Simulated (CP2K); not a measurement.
The system is AgPd.

```
Ag Pd
1.0
     4.91278    0.00000    0.00000
     4.10118    2.70475    0.00000
     4.10118    1.23061    2.40858
Ag Pd
1 1
Direct
  0.00000 0.00000 0.00000
  0.50000 0.50000 0.50000
```

The cell comes from a database or a generator and needn't be the stable form of this composition.

Program: CP2K 2026.2. Alike in all runs: task single point; potentials or basis POTENTIAL_UZH Ag GTH-PBE-q11, Pd GTH-PBE-q18; TZVP-MOLOPT-PBE-GTH basis; no spin polarisation; cell as given; k mesh 11 × 11 × 11; smearing fermi-dirac 0.05 eV.

Q: Order these runs on this cell by their pressure, lowest first.
A. level PBEsol
B. level PBEsol+D4; cutoff radius of the dispersion sum (A) 20
C. level PBEsol+D3(BJ); cutoff radius of the dispersion sum (A) 20

A: C (-9.7 GPa), B (-6.6 GPa), A (-3.8 GPa).

Caveats: the potentials were made for another functional, which shifts forces and pressure; the basis of atomic orbitals isn't converged, which shifts pressures, moduli and gaps; pairwise dispersion overbinds metals, which lowers pressure and volume (some runs).

Wall times with 2 atoms in the input: PBEsol+D4 single point, 4.1 min; PBEsol single point, 4.1 min; PBEsol+D3(BJ) single point, 4.1 min. They ran on one thread of Arm Neoverse V1. Launch command: `OMP_NUM_THREADS=1 cp2k.psmp -i agpd_scf.inp -o agpd_scf.out`. This isn't a like-for-like benchmark. The hosts were shared with other jobs.
